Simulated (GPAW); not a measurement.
Runs of GPAW 26.7.0 on Sc. The structure is hexagonal, space group P6_3/mmc (No. 194). Conventional cell: a = 3.309 Å, b = 3.309 Å, c = 5.273 Å, α = 90.00°, β = 90.00°, γ = 120.00°. Sc (site symmetry -6m2) has 12 Sc at 3.26 to 3.31 Å as nearest neighbours. 

```csv
task,level,potentials or basis,U,cell,k mesh,cutoff (eV),smearing,optimizer,fmax,max steps,hybrids on these orbitals,band path,mesh quality,gap on the mesh (eV),pressure (GPa),relaxed volume (Å³/atom)
relaxation of cell and atoms,PBEsol+D3(BJ),"PAW data sets generated in the run's folder for this functional, pw",-,relaxed,7 × 7 × 4,600,fermi-dirac 0.05 eV,BFGS,0.02 eV/Å,40,-,-,not flagged,none,0.0,22.46
one-shot levels on a semilocal density,LDA,"the program's PAW data sets (release 1.2.1) made for this functional, pw",-,as given,6 × 6 × 3,500,fermi-dirac 0.05 eV,-,-,-,"["HSE06", "B3LYP", "HSE03"]",-,coarse,none,-5.5,-
relaxation of cell and atoms,r2SCAN,"GPAW PAW data sets (gpaw-data 1.2.1), pw",-,relaxed,7 × 7 × 4,600,fermi-dirac 0.05 eV,BFGS,0.02 eV/Å,40,-,-,not flagged,none,0.0,(a)
band structure,SOGGA,"PAW data sets generated in the run's folder for this functional, pw",-,as given,7 × 7 × 4,600,fermi-dirac 0.05 eV,-,-,-,-,"GMKGALHA,LM,KH",not flagged,-,-3.1,-
band structure,PBE+U,"GPAW PAW data sets (gpaw-data 1.2.1), pw",Sc d U = 4.5 eV,as given,7 × 7 × 4,600,fermi-dirac 0.05 eV,-,-,-,-,"GMKGALHA,LM,KH",not flagged,-,(b),-
band structure,LDA,"PAW data sets generated in the run's folder for this functional, pw",-,as given,7 × 7 × 4,600,fermi-dirac 0.05 eV,-,-,-,-,"GMKGALHA,LM,KH",not flagged,-,-5.4,-
band structure,M06-L,"GPAW PAW data sets (gpaw-data 1.2.1), pw",-,as given,7 × 7 × 4,600,fermi-dirac 0.05 eV,-,-,-,-,"GMKGALHA,LM,KH",not flagged,-,-1.2,-
band structure,PBEsol+U,"PAW data sets generated in the run's folder for this functional, pw",Sc d U = 4.3 eV,as given,9 × 9 × 5,600,fermi-dirac 0.05 eV,-,-,-,-,"GMKGALHA,LM,KH",not flagged,-,3.9,-
single point,RPBE,"the program's PAW data sets (release 1.2.1) made for this functional, pw",-,as given,9 × 9 × 5,600,gaussian 0.05 eV,-,-,-,-,-,not flagged,none,(c),-
relaxation of cell and atoms,OLYP,"PAW data sets generated in the run's folder for this functional, pw",-,relaxed,7 × 7 × 4,600,fermi-dirac 0.05 eV,BFGS,0.02 eV/Å,60,-,-,not flagged,none,0.0,25.07
band structure,rSCAN,"GPAW PAW data sets (gpaw-data 1.2.1), pw",-,as given,7 × 7 × 4,600,fermi-dirac 0.05 eV,-,-,-,-,"GMKGALHA,LM,KH",not flagged,-,(d),-
```

Alike in all rows: no spin polarisation.

**Question.** Estimate the missing entries.

**Answer.** (a) 24.89; (b) 6.4; (c) 1.2; (d) -0.4.

Caveats: some runs use coarse meshes; the real-space grid changes only in steps as the cell moves (some runs); the PAW data sets were made with another functional, which shifts forces and pressure a little (some runs); U without spin polarisation on a metal has little footing (some runs); the U is typed as a test and isn't derived for this compound (some runs); the volume moved by -10 % from the deposited cell, more than functionals usually miss (some runs); pairwise dispersion overbinds metals, which lowers pressure and volume (some runs); the cutoff is short for stress and forces, so pressures can be off by a GPa or more (some runs).

A k mesh can miss the band edges.

A gap of «none» marks a metal or a gap under the smearing width.

Not every run made on this cell is shown here.

Timing: 11 timed runs behind this (inputs of 2 atoms) took 45 s to 9.3 min of wall time each (median 2.2 min), on one thread of various Arm Neoverse and Intel Xeon processors. For example: RPBE single point, 45 s; SOGGA band structure, 56 s; PBEsol+D3(BJ) cell relaxation, 95 s; PBEsol+U band structure, 2.2 min; OLYP cell relaxation, 2.9 min; r2SCAN cell relaxation, 6 min. Each time covers all that its run computed. The hosts were shared with other jobs.
